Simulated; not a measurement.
# BaAs2Pd2: properties at the relaxed cell, part 3 of 3

Aim: for BaAs2Pd2, relax it again with other functionals.

DFT PBE, scalar-relativistic, plane waves, PAW. Earlier steps stand in the parts before. Steps at another level of theory say so in their titles or inputs.

### 4 The cell under LDA

Input file input.yaml:

```yaml
crystal:
  lattice:
    - [-2.2613265743, 2.2613265743, 5.3114928168]
    - [2.2613265743, -2.2613265743, 5.3114928168]
    - [2.2613265743, 2.2613265743, -5.3114928168]
  atoms:
    - { symbol: Ba, position: [0.0, 0.0, 0.0] }
    - { symbol: As, position: [0.6308158303, 0.6308158303, 0.0] }
    - { symbol: As, position: [0.3691841697, 0.3691841697, 0.0] }
    - { symbol: Pd, position: [0.25, 0.75, 0.5] }
    - { symbol: Pd, position: [0.75, 0.25, 0.5] }
basis:
  ecutwfc: 420
kpoints:
  mp_grid: { grid: [12, 12, 12] }
hamiltonian:
  xc: lda
scf:
  occupations: { method: gaussian, width: 0.1 }
output:
  forces: true
  stress: true
  eigenvalues: true
relax:
  adjacent_minimum: "off"
  f_tol: 0.005
  max_steps: 50
  cell: { stress_tol: 0.05 }
```

Launch:

```
dft run input.yaml --threads 2 --pin off --max-ram 5120MiB --backend cpu --events-out ev --progress --plain --runs-dir out
```

Standard output:

```text
Warning: RAYON_NUM_THREADS=2 ignored (pool sized by the plan → 2); use --threads N
[... 5 set-up lines as earlier in the session ...]
Functional definition: SPW92
  exchange = slater_x
  correlation = pw_c
Crystal: 5 atoms, lattice volume = 108.643 Å³
Basis set: ecut = 420 eV, 2121 PW (Γ)
Bands: 46, of which v1, the nominal top of the filled ones, is band 38 counted from 1 (37 counted from 0)
[... 2 set-up lines as earlier in the session ...]
k-points: 163 of 1728
[... 12 set-up lines as earlier in the session ...]
Functional: x = slater, c = lda
SCF iter   1: F=—  HF=-29019.922896 eV  |F-HF|=—  |Δ(HF+E_count)|=         —  Δρ=6.06e-3  dr2=2.64e-2  ethr=1.77e-3  ⟨swp⟩=7.7  Hψ=30807  notcnv=0  defer=49
preconditioner: auto → Kerker (q_TF=auto, 2.571 Å⁻¹)  [metal: Δε(μ)=0.001 eV  Ē_g=8.667 eV  σ=0.100 eV  W_gap=0.01  n_scr=32 (ndim 8)  ℏωp=22.0 eV  f_vac=0.002  D(μ)=2.30/eV (n_scr^D=10)]
SCF iter   2: F=—  HF=-29019.917450 eV  |F-HF|=—  |Δ(HF+E_count)|=   5.45e-3  Δρ=2.93e-3  dr2=5.97e-3  ethr=3.48e-5  ⟨swp⟩=2.1  Hψ=14476  notcnv=0  defer=81
SCF iter   3: F=—  HF=-29019.916045 eV  |F-HF|=—  |Δ(HF+E_count)|=   1.41e-3  Δρ=7.12e-4  dr2=8.84e-4  ethr=7.86e-6  ⟨swp⟩=2.0  Hψ=9786  notcnv=0  defer=81
SCF iter   4: F=—  HF=-29019.915877 eV  |F-HF|=—  |Δ(HF+E_count)|=   1.67e-4  Δρ=2.53e-4  dr2=1.68e-4  ethr=1.16e-6  ⟨swp⟩=2.7  Hψ=12829  notcnv=0  defer=81
SCF iter   5: F=—  HF=-29019.915836 eV  |F-HF|=—  |Δ(HF+E_count)|=   4.11e-5  Δρ=8.24e-5  dr2=1.79e-5  ethr=2.21e-7  ⟨swp⟩=2.0  Hψ=12282  notcnv=0  defer=81
SCF iter   6: F=—  HF=-29019.915896 eV  |F-HF|=—  |Δ(HF+E_count)|=   5.98e-5  Δρ=2.78e-5  dr2=1.50e-6  ethr=2.35e-8  ⟨swp⟩=2.0  Hψ=12253  notcnv=0  defer=81
SCF iter   7: F=—  HF=-29019.915896 eV  |F-HF|=—  |Δ(HF+E_count)|=   3.25e-7  Δρ=8.47e-6  dr2=1.21e-7  ethr=1.97e-9  ⟨swp⟩=2.0  Hψ=12926  notcnv=0  defer=81
SCF iter   8: F=-29019.915896 eV  HF=-29019.915896 eV  |F-HF|=1.68e-8  |Δ(HF+E_count)|=   2.17e-8  Δρ=2.91e-6  dr2=2.37e-8  ethr=1.32e-10  ⟨swp⟩=9.4  Hψ=34007  notcnv=0
SCF 1 converged in 8 iterations: F = -29019.915896 eV  dr2 = 2.37e-8
relax step   1: F+E_penalty+E_count = -29019.91589562 eV  Δ(F+E_penalty+E_count) = +0.000e0 eV  max|allowed force component| = 3.835e-1 eV/Å  Δτ_max = 0.0000 Å  P = -6.887 GPa  Ω = 108.643 Å³  (8 SCF iters, dr2 threshold 1.00e-7 eV, accepted)
Crystal: 5 atoms, lattice volume = 96.674 Å³
Basis set: ecut = 420 eV, 1865 PW (Γ)
[... 2 set-up lines as earlier in the session ...]
iter 1 solved again at ethr=1.73e-3 eV; its pass at ethr=3.10e-3 eV (dr2=1.31e0 eV) is discarded
SCF iter   1: F=—  HF=-29020.311106 eV  |F-HF|=—  |Δ(HF+E_count)|=         —  Δρ=2.34e-2  dr2=1.32e0  ethr=1.73e-3  ⟨swp⟩=1.3  Hψ=41155  notcnv=0
preconditioner: auto → Kerker (q_TF=auto, 2.621 Å⁻¹)  [metal: Δε(μ)=0.012 eV  Ē_g=9.082 eV  σ=0.100 eV  W_gap=0.07  n_scr=32 (ndim 8)  ℏωp=23.3 eV  f_vac=0.000  D(μ)=2.06/eV (n_scr^D=10)]
SCF iter   2: F=—  HF=-29020.154348 eV  |F-HF|=—  |Δ(HF+E_count)|=   1.57e-1  Δρ=1.11e-2  dr2=3.96e-1  ethr=1.73e-3  ⟨swp⟩=2.1  Hψ=9961  notcnv=0  defer=1
SCF iter   3: F=—  HF=-29020.080478 eV  |F-HF|=—  |Δ(HF+E_count)|=   7.39e-2  Δρ=2.95e-3  dr2=3.89e-2  ethr=5.21e-4  ⟨swp⟩=3.0  Hψ=14263  notcnv=0  defer=61
SCF iter   4: F=—  HF=-29020.070909 eV  |F-HF|=—  |Δ(HF+E_count)|=   9.57e-3  Δρ=8.57e-4  dr2=1.57e-3  ethr=5.12e-5  ⟨swp⟩=2.0  Hψ=11195  notcnv=0  defer=130
SCF iter   5: F=—  HF=-29020.070548 eV  |F-HF|=—  |Δ(HF+E_count)|=   3.61e-4  Δρ=3.04e-4  dr2=1.11e-4  ethr=2.06e-6  ⟨swp⟩=2.0  Hψ=12578  notcnv=0  defer=130
SCF iter   6: F=—  HF=-29020.070448 eV  |F-HF|=—  |Δ(HF+E_count)|=   1.01e-4  Δρ=1.45e-4  dr2=2.57e-5  ethr=1.46e-7  ⟨swp⟩=2.0  Hψ=12855  notcnv=0  defer=136
SCF iter   7: F=—  HF=-29020.070441 eV  |F-HF|=—  |Δ(HF+E_count)|=   6.57e-6  Δρ=2.93e-5  dr2=1.08e-6  ethr=3.39e-8  ⟨swp⟩=2.0  Hψ=10940  notcnv=0  defer=136
SCF iter   8: F=-29020.070441 eV  HF=-29020.070441 eV  |F-HF|=7.09e-9  |Δ(HF+E_count)|=   2.71e-7  Δρ=4.87e-6  dr2=2.70e-8  ethr=6.58e-10  ⟨swp⟩=10.8  Hψ=38095  notcnv=0
SCF 2 converged in 8 iterations: F = -29020.070441 eV  dr2 = 2.70e-8
relax step   2: F+E_penalty+E_count = -29020.07044084 eV  Δ(F+E_penalty+E_count) = -1.545e-1 eV  max|allowed force component| = 1.970e-1 eV/Å  Δτ_max = 0.0193 Å  P = +3.886 GPa  Ω = 96.674 Å³  energy of the carried Pulay correction = +1.595e-3 eV  (8 SCF iters, dr2 threshold 5.00e-7 eV, accepted)
Crystal: 5 atoms, lattice volume = 100.684 Å³
Basis set: ecut = 420 eV, 1985 PW (Γ)
iter 1 solved again at ethr=2.13e-4 eV; its pass at ethr=3.10e-3 eV (dr2=1.62e-1 eV) is discarded
SCF iter   1: F=—  HF=-29020.141578 eV  |F-HF|=—  |Δ(HF+E_count)|=         —  Δρ=7.94e-3  dr2=1.63e-1  ethr=2.13e-4  ⟨swp⟩=1.8  Hψ=41029  notcnv=0
preconditioner: auto → Kerker (q_TF=auto, 2.603 Å⁻¹)  [metal: Δε(μ)=0.013 eV  Ē_g=9.159 eV  σ=0.100 eV  W_gap=0.07  n_scr=32 (ndim 8)  ℏωp=22.8 eV  f_vac=0.000  D(μ)=2.22/eV (n_scr^D=10)]
SCF iter   2: F=—  HF=-29020.120907 eV  |F-HF|=—  |Δ(HF+E_count)|=   2.07e-2  Δρ=3.85e-3  dr2=5.18e-2  ethr=2.13e-4  ⟨swp⟩=1.6  Hψ=8339  notcnv=0
SCF iter   3: F=—  HF=-29020.110638 eV  |F-HF|=—  |Δ(HF+E_count)|=   1.03e-2  Δρ=1.04e-3  dr2=5.25e-3  ethr=6.81e-5  ⟨swp⟩=1.9  Hψ=10474  notcnv=0
SCF iter   4: F=—  HF=-29020.109370 eV  |F-HF|=—  |Δ(HF+E_count)|=   1.27e-3  Δρ=3.62e-4  dr2=2.79e-4  ethr=6.91e-6  ⟨swp⟩=2.0  Hψ=10726  notcnv=0
SCF iter   5: F=—  HF=-29020.109352 eV  |F-HF|=—  |Δ(HF+E_count)|=   1.73e-5  Δρ=1.07e-4  dr2=1.98e-5  ethr=3.67e-7  ⟨swp⟩=2.0  Hψ=13424  notcnv=0
SCF iter   6: F=—  HF=-29020.109332 eV  |F-HF|=—  |Δ(HF+E_count)|=   2.00e-5  Δρ=5.76e-5  dr2=4.59e-6  ethr=2.60e-8  ⟨swp⟩=2.0  Hψ=12797  notcnv=0
SCF iter   7: F=-29020.109331 eV  HF=-29020.109331 eV  |F-HF|=1.88e-7  |Δ(HF+E_count)|=   1.50e-6  Δρ=1.43e-5  dr2=3.13e-7  ethr=6.58e-10  ⟨swp⟩=6.1  Hψ=40235  notcnv=0
SCF 3 converged in 7 iterations: F = -29020.109331 eV  dr2 = 3.13e-7
relax step   3: F+E_penalty+E_count = -29020.10933057 eV  Δ(F+E_penalty+E_count) = -3.889e-2 eV  max|allowed force component| = 2.105e-2 eV/Å  Δτ_max = 0.0087 Å  P = -0.563 GPa  Ω = 100.684 Å³  energy of the carried Pulay correction = +1.040e-3 eV  (7 SCF iters, dr2 threshold 5.00e-7 eV, accepted)
Crystal: 5 atoms, lattice volume = 100.150 Å³
Basis set: ecut = 420 eV, 1977 PW (Γ)
iter 1 solved again at ethr=2.86e-6 eV; its pass at ethr=3.10e-3 eV (dr2=2.17e-3 eV) is discarded
SCF iter   1: F=—  HF=-29020.110859 eV  |F-HF|=—  |Δ(HF+E_count)|=         —  Δρ=1.01e-3  dr2=2.53e-3  ethr=2.86e-6  ⟨swp⟩=2.4  Hψ=33246  notcnv=0
preconditioner: auto → Kerker (q_TF=auto, 2.606 Å⁻¹)  [metal: Δε(μ)=0.019 eV  Ē_g=9.095 eV  σ=0.100 eV  W_gap=0.10  n_scr=32 (ndim 8)  ℏωp=22.9 eV  f_vac=0.000  D(μ)=2.26/eV (n_scr^D=14)]
SCF iter   2: F=—  HF=-29020.110546 eV  |F-HF|=—  |Δ(HF+E_count)|=   3.14e-4  Δρ=4.81e-4  dr2=7.76e-4  ethr=2.86e-6  ⟨swp⟩=1.0  Hψ=7500  notcnv=0
SCF iter   3: F=—  HF=-29020.110392 eV  |F-HF|=—  |Δ(HF+E_count)|=   1.54e-4  Δρ=1.38e-4  dr2=8.84e-5  ethr=1.02e-6  ⟨swp⟩=1.8  Hψ=9776  notcnv=0
SCF iter   4: F=—  HF=-29020.110433 eV  |F-HF|=—  |Δ(HF+E_count)|=   4.09e-5  Δρ=4.74e-5  dr2=4.26e-6  ethr=1.16e-7  ⟨swp⟩=2.0  Hψ=12026  notcnv=0
iter 5 did not close the SCF: its close was put off for the readings that it lacked (scf_convergence_deferred on its scf_iter line)
SCF iter   5: F=-29020.110431 eV  HF=-29020.110432 eV  |F-HF|=2.67e-7  |Δ(HF+E_count)|=   1.28e-6  Δρ=1.19e-5  dr2=2.23e-7  ethr=5.61e-9  ⟨swp⟩=2.0  Hψ=11898  notcnv=0
SCF iter   6: F=-29020.110431 eV  HF=-29020.110431 eV  |F-HF|=8.83e-8  |Δ(HF+E_count)|=   8.74e-8  Δρ=4.95e-6  dr2=3.54e-8  ethr=2.93e-10  ⟨swp⟩=4.4  Hψ=34194  notcnv=0
SCF 4 converged in 6 iterations: F = -29020.110431 eV  dr2 = 3.54e-8
relax step   4: F+E_penalty+E_count = -29020.11043135 eV  Δ(F+E_penalty+E_count) = -1.101e-3 eV  max|allowed force component| = 6.513e-3 eV/Å  Δτ_max = 0.0010 Å  P = -0.040 GPa  Ω = 100.150 Å³  energy of the carried Pulay correction = +1.113e-3 eV  (6 SCF iters, dr2 threshold 5.00e-7 eV, accepted)
Crystal: 5 atoms, lattice volume = 100.085 Å³
iter 1 solved again at ethr=3.14e-8 eV; its pass at ethr=3.10e-3 eV (dr2=2.38e-5 eV) is discarded
SCF iter   1: F=—  HF=-29020.110486 eV  |F-HF|=—  |Δ(HF+E_count)|=         —  Δρ=1.10e-4  dr2=2.46e-5  ethr=3.14e-8  ⟨swp⟩=2.8  Hψ=32659  notcnv=0
preconditioner: auto → Kerker (q_TF=auto, 2.606 Å⁻¹)  [metal: Δε(μ)=0.024 eV  Ē_g=9.108 eV  σ=0.100 eV  W_gap=0.14  n_scr=32 (ndim 8)  ℏωp=22.9 eV  f_vac=0.000  D(μ)=2.26/eV (n_scr^D=14)]
SCF iter   2: F=—  HF=-29020.110482 eV  |F-HF|=—  |Δ(HF+E_count)|=   3.42e-6  Δρ=5.87e-5  dr2=8.35e-6  ethr=3.14e-8  ⟨swp⟩=1.2  Hψ=7532  notcnv=0
SCF iter   3: F=—  HF=-29020.110480 eV  |F-HF|=—  |Δ(HF+E_count)|=   2.00e-6  Δρ=1.84e-5  dr2=1.27e-6  ethr=1.10e-8  ⟨swp⟩=2.2  Hψ=12314  notcnv=0
SCF iter   4: F=—  HF=-29020.110480 eV  |F-HF|=—  |Δ(HF+E_count)|=   3.43e-7  Δρ=6.96e-6  dr2=9.24e-8  ethr=1.67e-9  ⟨swp⟩=2.0  Hψ=12796  notcnv=0
iter 5 did not close the SCF: its close was put off for the readings that it lacked (scf_convergence_deferred on its scf_iter line)
SCF iter   5: F=-29020.110480 eV  HF=-29020.110480 eV  |F-HF|=1.56e-8  |Δ(HF+E_count)|=   4.16e-8  Δρ=3.71e-6  dr2=1.90e-8  ethr=1.22e-10  ⟨swp⟩=2.0  Hψ=12582  notcnv=0
SCF iter   6: F=-29020.110480 eV  HF=-29020.110480 eV  |F-HF|=3.93e-10  |Δ(HF+E_count)|=   6.37e-9  Δρ=1.00e-6  dr2=9.87e-10  ethr=2.49e-11  ⟨swp⟩=3.4  Hψ=29527  notcnv=0
SCF 5 converged in 6 iterations: F = -29020.110480 eV  dr2 = 9.87e-10
relax step   5: F+E_penalty+E_count = -29020.11047993 eV  Δ(F+E_penalty+E_count) = -4.858e-5 eV  max|allowed force component| = 7.149e-3 eV/Å  Δτ_max = 0.0005 Å  P = +0.011 GPa  Ω = 100.085 Å³  energy of the carried Pulay correction = +1.122e-3 eV  (6 SCF iters, dr2 threshold 2.57e-8 eV, accepted)
Crystal: 5 atoms, lattice volume = 100.066 Å³
iter 1 solved again at ethr=1.25e-8 eV; its pass at ethr=3.10e-3 eV (dr2=9.51e-6 eV) is discarded
SCF iter   1: F=—  HF=-29020.110438 eV  |F-HF|=—  |Δ(HF+E_count)|=         —  Δρ=9.05e-5  dr2=5.32e-6  ethr=1.25e-8  ⟨swp⟩=3.0  Hψ=35502  notcnv=0
preconditioner: auto → Kerker (q_TF=auto, 2.606 Å⁻¹)  [metal: Δε(μ)=0.026 eV  Ē_g=9.109 eV  σ=0.100 eV  W_gap=0.14  n_scr=32 (ndim 8)  ℏωp=22.9 eV  f_vac=0.000  D(μ)=2.26/eV (n_scr^D=14)]
SCF iter   2: F=—  HF=-29020.110500 eV  |F-HF|=—  |Δ(HF+E_count)|=   6.23e-5  Δρ=4.98e-5  dr2=1.82e-6  ethr=7.00e-9  ⟨swp⟩=1.3  Hψ=7611  notcnv=0
SCF iter   3: F=—  HF=-29020.110500 eV  |F-HF|=—  |Δ(HF+E_count)|=   4.49e-7  Δρ=7.86e-6  dr2=1.29e-7  ethr=2.39e-9  ⟨swp⟩=2.1  Hψ=12215  notcnv=0
SCF iter   4: F=—  HF=-29020.110500 eV  |F-HF|=—  |Δ(HF+E_count)|=   3.42e-8  Δρ=3.06e-6  dr2=2.35e-8  ethr=1.69e-10  ⟨swp⟩=2.0  Hψ=13421  notcnv=0
SCF iter   5: F=—  HF=-29020.110500 eV  |F-HF|=—  |Δ(HF+E_count)|=   1.06e-8  Δρ=1.39e-6  dr2=4.18e-9  ethr=3.09e-11  ⟨swp⟩=2.0  Hψ=12380  notcnv=0
SCF iter   6: F=-29020.110500 eV  HF=-29020.110500 eV  |F-HF|=1.46e-10  |Δ(HF+E_count)|=   1.48e-9  Δρ=5.29e-7  dr2=2.76e-10  ethr=4.20e-12  ⟨swp⟩=4.2  Hψ=26791  notcnv=0
SCF 6 converged in 6 iterations: F = -29020.110500 eV  dr2 = 2.76e-10
relax step   6: F+E_penalty+E_count = -29020.11049973 eV  Δ(F+E_penalty+E_count) = -1.979e-5 eV  max|allowed force component| = 1.899e-4 eV/Å  Δτ_max = 0.0011 Å  P = -0.000 GPa  Ω = 100.066 Å³  energy of the carried Pulay correction = +1.125e-3 eV  (6 SCF iters, dr2 threshold 3.19e-9 eV, accepted)
[... 1 set-up line as earlier in the session ...]
iter 1 solved again at ethr=1.03e-6 eV; its pass at ethr=3.10e-3 eV (dr2=7.80e-4 eV) is discarded
SCF iter   1: F=—  HF=-29020.109264 eV  |F-HF|=—  |Δ(HF+E_count)|=         —  Δρ=6.56e-5  dr2=7.91e-7  ethr=1.03e-6  ⟨swp⟩=3.0  Hψ=48861  notcnv=0
eigensolver tolerance schedule: the retry pair's looser diagonalisation over-reported the residual by 985.62 of it (diagonalisation noise at 0.48 of the residual, at the tolerance the schedule requests for it); recorded, not acted on — ethr = c·dr2/N_el stays at c = 1.0e-1
SCF iter   2: F=—  HF=-29020.109323 eV  |F-HF|=—  |Δ(HF+E_count)|=   5.94e-5  Δρ=3.77e-5  dr2=4.65e-7  ethr=1.04e-9  ⟨swp⟩=3.6  Hψ=14757  notcnv=0
SCF iter   3: F=—  HF=-29020.109323 eV  |F-HF|=—  |Δ(HF+E_count)|=   4.61e-8  Δρ=1.51e-5  dr2=1.01e-7  ethr=6.11e-10  ⟨swp⟩=1.3  Hψ=8058  notcnv=0
SCF iter   4: F=—  HF=-29020.109323 eV  |F-HF|=—  |Δ(HF+E_count)|=   4.70e-8  Δρ=2.29e-6  dr2=4.26e-9  ethr=1.33e-10  ⟨swp⟩=2.1  Hψ=12275  notcnv=0
SCF iter   5: F=—  HF=-29020.109323 eV  |F-HF|=—  |Δ(HF+E_count)|=   1.14e-9  Δρ=7.48e-7  dr2=6.65e-10  ethr=5.61e-12  ⟨swp⟩=2.1  Hψ=12814  notcnv=0
SCF iter   6: F=-29020.109323 eV  HF=-29020.109323 eV  |F-HF|=3.27e-11  |Δ(HF+E_count)|=  1.89e-10  Δρ=1.19e-7  dr2=4.08e-11  ethr=1.00e-12  ⟨swp⟩=4.1  Hψ=34360  notcnv=0
SCF 7 converged in 6 iterations: F = -29020.109323 eV  dr2 = 4.08e-11
relax step   7: F+E_penalty+E_count = -29020.10932328 eV  Δ(F+E_penalty+E_count) = +1.176e-3 eV  max|allowed force component| = 1.065e-4 eV/Å  Δτ_max = 0.0000 Å  P = +0.003 GPa  Ω = 100.066 Å³  stress off target by 3.71e-3 GPa  SCF on the basis re-selected at this cell (its energy is not comparable with the rows above)  (6 SCF iters)
basis re-selected at this cell: Δ(F+E_penalty+E_count) = +1.176e-3 eV, ΔP = +0.003 GPa vs the last step (what re-selecting the basis moved, of the pressure what is left beyond the Pulay correction that the steps carried, after the strain that the cell walked since its last selection, with what the two solves' SCF thresholds leave and, on support functions, any second-order correction that the steps lacked; it is no measure of the basis error at this ecutwfc). This SCF's stress stands 3.71e-3 GPa from its target on what of the cell is left free (relax.cell.stress_tol is 5.00e-2 GPa) and its largest allowed force component is 1.07e-4 eV/Å (relax.f_tol is 5.00e-3 eV/Å): within both
SCF converged after 6 iterations
Free energy (F): -29020.109323 eV
Harris-Foulkes:  -29020.109323 eV  (|F-HF|=3.27e-11)
Internal energy: -29020.098046 eV  (E = F + TS)
E sigma→0 (E₀):  -29020.103685 eV
Entropy (-TS):   -0.011277 eV (-2.255 meV/atom)
Fermi energy:    14.250916 eV
--- Per-component energies (eV) ---
  E_band       = -836.517963
  E_kinetic    = 1412.318798
  E_local      = -8939.265153  (includes V_loc(G=0)·N_el)
  E_nonlocal   = -821.656565
  E_hartree    = 4244.795667
  E_xc         = -664.268184
  E_vxc        = -723.118586  (∫ρ·V_xc dr)
  E_paw        = -15814.281233  (= ΣΔE_a)
  E_vpaw       = -254.388628  (= ΣTr[D̂ρ^β])
  E_aug_tail   = 0.000403  (compensation charges beyond the density's cutoff)
  E_ewald      = -8443.536223
  E_core_change = 5.794443  (= ΣΔE_core)
  E_smearing   = -0.011277  (= −TS)
  E_closure    = 0.000000  (closes the sum)
  Σ components = -29020.109323   (vs F -29020.109323, Δ=0.00e0)
--- Forces (eV/Å), atoms counted from 1 ---
  atom   1  Ba     0.00000000     0.00000000     0.00000000
  atom   2  As    -0.00000000    -0.00000000     0.00010652
  atom   3  As     0.00000000    -0.00000000    -0.00010652
  atom   4  Pd    -0.00000000     0.00000000    -0.00000000
  atom   5  Pd     0.00000000     0.00000000     0.00000000
  max |Σ_I F_I| component: 5.20e-18 eV/Å
--- Stress (GPa, compression-positive) ---
        0.003713      -0.000000       0.000000
       -0.000000       0.003713      -0.000000
        0.000000      -0.000000       0.002155
  P = ⅓ Tr σ = 0.0032 GPa (0.032 kbar)
--- Band table (eV; the first three rows and the last of 163) ---
  k-point 0: bands = ["-70.1524", "-70.1458", "-35.9919", "-35.9919", "-35.9789", "-35.9682", "-35.9389", "-35.9389", "-21.7205", "-21.6839", "-21.6839", "-21.6673", "-21.6672", "-21.6672", "-21.6119", "-21.6116", "-21.6068", "-21.6041", "-12.8314", "1.6522", "1.6825", "1.9091", "1.9091", "3.7872", "8.0609", "9.6382", "9.6382", "10.0335", "10.7733", "10.7733", "10.9529", "11.6456", "11.9623", "12.0113", "12.6025", "12.6025", "12.8680", "14.6815", "15.0025", "15.0025", "17.0348", "17.6259", "18.4433", "18.5196", "19.0679", "20.7620"]
  k-point 1: bands = ["-70.1522", "-70.1460", "-35.9923", "-35.9880", "-35.9785", "-35.9685", "-35.9429", "-35.9386", "-21.7205", "-21.6840", "-21.6840", "-21.6674", "-21.6673", "-21.6671", "-21.6119", "-21.6115", "-21.6067", "-21.6041", "-12.8279", "1.3702", "1.6978", "1.8858", "2.2560", "3.7737", "8.1645", "9.4532", "9.6937", "10.1405", "10.5034", "10.6628", "11.2683", "11.6070", "11.8780", "11.9742", "12.1589", "12.6500", "13.1546", "14.2769", "14.6226", "15.6576", "17.3329", "18.0191", "18.1916", "18.8407", "19.2278", "19.7588"]
  k-point 2: bands = ["-70.1516", "-70.1466", "-35.9935", "-35.9775", "-35.9774", "-35.9695", "-35.9538", "-35.9377", "-21.7205", "-21.6844", "-21.6841", "-21.6676", "-21.6675", "-21.6672", "-21.6119", "-21.6112", "-21.6066", "-21.6042", "-12.8187", "1.1176", "1.7353", "1.8229", "2.6633", "3.7458", "8.3695", "9.1928", "9.8456", "10.2598", "10.2849", "10.3417", "11.5254", "11.5673", "11.6774", "11.7431", "11.8483", "12.7715", "13.3230", "13.9537", "14.1335", "16.6720", "17.5420", "17.8184", "18.4509", "19.0179", "19.0847", "20.0324"]
  k-point 162: bands = ["-70.1524", "-70.1458", "-35.9919", "-35.9919", "-35.9789", "-35.9682", "-35.9389", "-35.9389", "-21.7205", "-21.6840", "-21.6840", "-21.6673", "-21.6670", "-21.6670", "-21.6133", "-21.6102", "-21.6058", "-21.6050", "-12.8266", "1.0721", "1.9234", "1.9234", "2.2436", "3.7172", "8.5677", "9.4908", "9.4908", "10.0527", "10.2482", "10.4867", "10.4867", "11.1943", "11.9635", "12.8679", "13.0065", "13.0065", "14.4121", "14.8837", "15.3392", "16.5661", "16.5661", "17.0667", "18.2070", "18.3863", "19.1133", "19.1133"]
--- Relaxed structure (6 steps of the walk, 6 accepted, 1 SCFs on fresh bases) ---
  F+E_penalty+E_count = -29020.10932328 eV   max|allowed force component| = 1.065e-4 eV/Å   (the final SCF, on the basis selected at the relaxed cell)
  cell:  # Å, volume = 100.0660 Å³
    - [-2.2022211971117422, 2.2022211971117422, 5.158276536155682]
    - [2.2022211971117422, -2.2022211971117422, 5.158276536155682]
    - [2.2022211971117422, 2.2022211971117422, -5.158276536155682]
  atoms:
    - { symbol: Ba, position: [-2.959795304874602e-20, -2.959795304874605e-20, -2.7480034979514374e-35] }
    - { symbol: As, position: [0.6295779669469354, 0.6295779669469354, 2.3345669770078752e-36] }
    - { symbol: As, position: [0.37042203305306476, 0.37042203305306476, 3.77505270274523e-36] }
    - { symbol: Pd, position: [0.25000000000000006, 0.75, 0.5] }
    - { symbol: Pd, position: [0.75, 0.25000000000000006, 0.5] }
```

It took 2.7 min on 2 threads of Arm Neoverse V1, shared host; peak memory 0.85 GiB.

The steps of the relaxation:

| step | energy from step 1 (eV/cell) | largest force component (eV/Å) | pressure (GPa) | volume (Å³) |
| --- | --- | --- | --- | --- |
| 1 | 0.0000 | 0.3835 | -6.89 | 108.64 |
| 2 | -0.1545 | 0.1970 | 3.89 | 96.67 |
| 3 | -0.1934 | 0.0210 | -0.56 | 100.68 |
| 4 | -0.1945 | 0.0065 | -0.04 | 100.15 |
| 5 | -0.1946 | 0.0071 | 0.01 | 100.08 |
| 6 | -0.1946 | 0.0002 | 0.00 | 100.07 |
| 7 | -0.1934 | 0.0001 | 0.00 | 100.07 |

Step 1 is the start. Step 7 repeats the geometry before it on a plane-wave basis chosen anew for that cell, so its energy need not be comparable with the rows above.

Lengths and angles in the start's conventional setting:

|  | before | after | change |
| --- | --- | --- | --- |
| a (Å) | 4.523 | 4.404 | -2.6 % |
| b (Å) | 4.523 | 4.404 | -2.6 % |
| c (Å) | 10.623 | 10.317 | -2.9 % |
| volume (Å³/atom) | 21.73 | 20.01 | -7.9 % |
| shortest distance (Å) | 2.592 | 2.528 | -2.4 % |
| space group (0.01 Å) | I4/mmm | I4/mmm | same |

Forces and stress were held to the start's 16 operations: a distortion of lower symmetry was not tested.

### 5 One structure, several functionals

Lengths are those of the vectors of the cell that was run.

```csv
functional,a (Å),b (Å),c (Å),volume (Å³/atom),against the listed cell,gap on the mesh (eV)
PBE,6.200,6.200,6.200,21.73,-1.1 %,0.00
PBEsol,6.082,6.082,6.082,20.56,-6.4 %,0.00
PBE+D3(BJ),6.080,6.080,6.080,20.67,-5.9 %,0.00
LDA,6.026,6.026,6.026,20.01,-8.9 %,0.00
```

### 6 Reading

This closing draws on all 3 parts.

The volumes rise in the order LDA, PBEsol, PBE+D3(BJ), PBE, over 8.6 %.
